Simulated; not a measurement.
The system is TiSe2.

```
CELL_PARAMETERS angstrom
3.53600 0.00000 0.00000
-1.76800 3.06227 0.00000
0.00000 0.00000 6.00400
ATOMIC_POSITIONS crystal
Se 0.66667 0.33333 0.74480
Se 0.33333 0.66667 0.25520
Ti 0.00000 0.00000 0.00000
```

Base run:

* Program: an electronic-structure code
* Functional: PBEsol
* Potentials or basis: all-electron LAPW, scalar-relativistic
* Cutoff: 248 eV (chosen from the basis error)
* Basis error allowed: 0.002 eV/atom
* k mesh: 9 × 9 × 5
* Occupations: fermi-dirac, width 0.05 eV
* Spin: no spin polarisation
* Hubbard terms: Ti d U = 2 eV

Its results: band gap on the k mesh none (metal or under the smearing width); pressure -0.6 GPa; largest force 0.040 eV/Å.

Question: The run is repeated on the same cell with these changes: hubbard terms from Ti d U = 2 eV to Ti d U = 8 eV. What comes out?

Answer: Band gap on the k mesh 1.02 eV, indirect (least direct gap 1.53 eV); pressure 7.1 GPa; largest force 0.328 eV/Å.

Caveats: U is the effective U less J, on atomic orbitals that reach past the spheres; this functional lacks dispersion, which binds the layers, so the pressure and a relaxed spacing across them are unreliable; U without spin polarisation on a metal has little footing (some runs); an odd mesh through Γ misses points on the zone boundary, where band edges often lie (some runs).

Of two timed runs behind this (inputs of 3 atoms), the shorter took 36 s of wall time and the longer 41 s, on 2 threads of Intel Xeon at 2.5 GHz (Skylake/Cascade Lake). Launch command: `dft run input.yaml --threads 2 --pin off --max-ram 8192MiB --backend cpu --events-out ev --progress --plain --runs-dir out`. The hosts were shared, so the times are rough. The program was a development build.
